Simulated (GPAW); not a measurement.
Os:

```
CELL_PARAMETERS angstrom
2.73410 0.00000 0.00000
-1.36705 2.36780 0.00000
0.00000 0.00000 4.31970
ATOMIC_POSITIONS crystal
Os 0.66667 0.33333 0.75000
Os 0.33333 0.66667 0.25000
```

| Quantity | Value |
| --- | --- |
| Program | GPAW 26.7.0 |
| Task | relaxation of cell and atoms |
| Functional | PBE |
| Potentials or basis | GPAW PAW data sets (gpaw-data 1.2.1) |
| Cutoff | 600 eV |
| Basis | pw |
| k mesh | 8 × 8 × 5 |
| Occupations | fermi-dirac, width 0.05 eV |
| Spin | no spin polarisation |

At the start: pressure 5.8 GPa; volume 13.98 Å³/atom.

Q: How do energy, volume and symmetry change on relaxing?

A: Over 3 steps the energy falls by 3.6 meV/atom and the volume is 14.18 Å³/atom (+1.4 %); space group P6_3/mmc (No. 194, to 0.05 Å).

Step by step:
| step | energy change (eV) | largest force (eV/Å) | pressure (GPa) | volume (Å³) |
| --- | --- | --- | --- | --- |
| 1 | 0.0000 | 0.0000 | 5.83 | 27.96 |
| 2 | -0.0068 | 0.0000 | 1.27 | 28.27 |
| 3 | -0.0072 | 0.0000 | 0.03 | 28.36 |

Final structure:
```
Os
1.0
     2.74669    0.00000    0.00000
    -1.37335    2.37871    0.00000
     0.00000    0.00000    4.34043
Os
2
Direct
  0.66667 0.33333 0.75000
  0.33333 0.66667 0.25000
```

Caveat: the real-space grid changes only in steps as the cell moves.

Run time: the PBE cell relaxation behind this (2 atoms in its input) needed 19 s on one thread of AMD EPYC 9R45 (Zen 5). The host was shared with other jobs.
